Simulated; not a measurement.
LaH2 in the fluorite structure

**What was measured.** A cell as deposited of cubic LaH2 (space group Fm-3m), temperature not stated, from the Crystallography Open Database (1979), has a = 5.646 Å and 15.00 Å³/atom.

Level of theory: DFT, PBEsol, scalar-relativistic, no spin polarisation; plane waves to 420 eV with PAW datasets, Γ-centred 10×10×10 mesh, 0.05 eV Gaussian smearing. The datasets are the program's generated set soft_2.

```
La H
1.0
     0.00000    2.79773    2.79773
     2.79773    0.00000    2.79773
     2.79773    2.79773    0.00000
La H
1 2
Direct
  0.00000 0.00000 0.00000
  0.25000 0.25000 0.25000
  0.75000 0.75000 0.75000
```

The start was a prototype's sites filled with these elements; the Crystallography Open Database holds the compound in this structure.

The cell above was scaled in volume, its shape and atoms being fixed by the lattice's symmetry. Energies are counted from the cell above.

Cell and atoms are those of this level's equilibrium.

```csv
V (Å³/atom),ΔE (meV/atom),P from the stress (GPa)
14.015,5.08,2.90
14.307,1.21,1.37
14.599,0.00,-0.03
14.891,1.22,-1.30
15.183,4.67,-2.46
```

Question: Do the energies and the pressures agree? Compare −ΔE/ΔV between neighbouring points (1 meV/Å³ = 0.1602 GPa) with the mean of their pressures.

Answer: 
```csv
interval (Å³/atom),−ΔE/ΔV (GPa),mean P (GPa)
14.02 to 14.31,2.1,2.1
14.31 to 14.60,0.7,0.7
14.60 to 14.89,-0.7,-0.7
14.89 to 15.18,-1.9,-1.9
```
They differ by 0.01 GPa at most.

Question: What do the two routes give for V0, B0 and B0′?

Answer: A third-order Birch–Murnaghan fit of the energies: V0 = 14.59 Å³/atom, B0 = 67 GPa, B0′ = 3.5. A polynomial of P in ln V, with B = −dP/d ln V at P = 0: V0 = 14.59 Å³/atom, B0 = 67 GPa, B0′ = 3.6.

B0·V0 = 66.8 GPa × 14.59 Å³ = 6.08 eV/atom sets the scale: near the minimum ΔE ≈ ½ B0 V0 x², with x = V/V0 − 1, and a pressure of 0.7 GPa squeezes the volume by about 1 %. At the ends of the curve: x = −4.0 % predicts 4.8 meV/atom and the run gives 5.1; x = +4.0 % predicts 5.0 meV/atom and the run gives 4.7. The curve is steeper than the parabola on the compressed side and flatter on the expanded side: the bulk modulus rises with pressure.

**Against experiment.** PBEsol gives 5.595 Å and 14.60 Å³/atom, −2.7 % in volume (−0.9 % in length) from the database's cell. PBEsol was built to cure PBE's overestimate of volumes, and the static lattice lacks thermal expansion. The database's entry may also be off.

For elements this heavy, spin–orbit coupling would shift levels and gaps; it isn't included here. The cell is a metal with an odd number of electrons, and spin polarisation wasn't tried.

Time and hardware: 5 of the runs behind this (PBEsol single point; inputs of 3 atoms) needed 1.1 to 3.4 s of wall time each (median 1.1 s), on 4 threads (processor not recorded). The program was a development build.
